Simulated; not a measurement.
**Mo₂C: field gradients at two levels of theory**

Cell: a structure deposited in the COD whose atoms were relaxed with PBE, the cell held.

```cif
data_Mo2C
_symmetry_space_group_name_H-M 'Pbcn'
_symmetry_Int_Tables_number 60
_cell_length_a 4.7350
_cell_length_b 6.0250
_cell_length_c 5.2100
_cell_angle_alpha 90.000
_cell_angle_beta 90.000
_cell_angle_gamma 90.000
loop_
_atom_site_label
_atom_site_type_symbol
_atom_site_symmetry_multiplicity
_atom_site_Wyckoff_symbol
_atom_site_fract_x
_atom_site_fract_y
_atom_site_fract_z
Mo Mo 8 d 0.2455 0.1221 0.0796
C C 4 c 0.0000 0.3770 0.2500
```

One atom of each set is listed.

First run. Level of theory: DFT, PBE, plane waves and PAW, scalar-relativistic, 420 eV cutoff, Γ-centred 9×7×9 k-points, Fermi–Dirac smearing 0.05 eV.

```csv
site,V_zz (10²¹ V/m²),η
Mo,-5.89,0.54
C,-0.21,0.89
```

Second run. The same atoms and settings, except that the functional is LDA.

**Question.** Given the first result, estimate the second.

**Answer.** 

```
site   V_zz     η  change of V_zz
  Mo  -5.96  0.54           -0.07
   C  -0.21  0.92            0.00
```

The largest change of V_zz is on Mo, from -5.89 to -5.96. In per cent, |V_zz| changes by +1 on Mo (all sites that start above 2).

With no gap above 0.1 eV, as in a metal, the gradients can converge slowly in k. Without spin–orbit coupling (the program notes it for Mo) the gradients can shift by some per cent, and by up to a factor of two, as the program warns.
For the second run: At this cell the LDA pressure is -10 GPa, so with LDA the cell would shrink if it were relaxed.

Of two timed runs behind this (inputs of 12 atoms), the shorter took 11 s of wall time and the longer 35 s, on 4 threads of Intel Xeon 6975P-C (Granite Rapids). Launch command: `dft run input.yaml --threads 4 --pin off --max-ram 8192MiB --backend cpu --events-out ev --progress --plain --runs-dir out`. The hosts were shared with other jobs. The program was a development build.
